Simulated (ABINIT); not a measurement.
ScGa3:

```
Ga Sc
1.0
     4.09500    0.00000    0.00000
     0.00000    4.09500    0.00000
     0.00000    0.00000    4.09500
Ga Sc
3 1
Direct
  0.50000 0.50000 0.00000
  0.50000 0.00000 0.50000
  0.00000 0.50000 0.50000
  0.00000 0.00000 0.00000
```

Base run:

- Program: ABINIT 10.8.3 (patched build)
- Functional: revPBE
- Potentials or basis: JTH PAW PBE v2.0
- Cutoff: 463 eV
- k mesh: 7 × 7 × 7
- Occupations: fermi-dirac, width 0.05 eV
- Spin: no spin polarisation

Its results: band gap on the k mesh none (metal or under the smearing width); pressure 2.9 GPa.

Task: The run is repeated on the same cell with these changes: functional from revPBE to PBEsol. What comes out?

Result: Band gap on the k mesh none (metal or under the smearing width); pressure -2.8 GPa.

PBEsol binds more tightly than revPBE, so the same cell stands under less pressure.

Caveats: the PAW data sets were made with another functional, which shifts forces and pressure a little.

Wall-clock times with 4 atoms in the input: PBEsol band structure, 94 s; revPBE band structure, 2.3 min. They ran on one thread of Intel Xeon Platinum 8488C (Sapphire Rapids). The times give a sense of scale, and aren't a controlled comparison. The hosts were shared with other jobs, which can slow a run.
